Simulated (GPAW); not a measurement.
In2Ag:

```
In Ag
1.0
    -3.43450    3.43450    2.80200
     3.43450   -3.43450    2.80200
     3.43450    3.43450   -2.80200
In Ag
4 2
Direct
  0.34200 0.15800 0.50000
  0.84200 0.34200 0.18400
  0.65800 0.84200 0.50000
  0.15800 0.65800 0.81600
  0.25000 0.25000 0.00000
  0.75000 0.75000 0.00000
```

Base run:

```yaml
Program: GPAW 26.7.0
Functional: PBEsol
Potentials_or_basis: PAW data sets generated in the run's folder for this functional
Cutoff: 600 eV
Basis: pw
k_mesh: 6 × 6 × 6
Occupations: fermi-dirac, width 0.05 eV
Spin: no spin polarisation
```

Its results: pressure -1.2 GPa; largest force 0.161 eV/Å.

Problem. The run is repeated on the same cell with these changes: k mesh from 6 × 6 × 6 to 4 × 4 × 4. What comes out?

Solution. Pressure -0.7 GPa; largest force 0.097 eV/Å.

Caveats: some runs use coarse meshes.

Not every run made on this cell is shown here.

Wall times with 6 atoms in the input: PBEsol single point, 2.1 min; PBEsol band structure, 4.7 min. They ran on one thread of Intel Xeon Platinum 8375C (Ice Lake). Each time covers all that its run computed. The hosts were shared with other jobs.
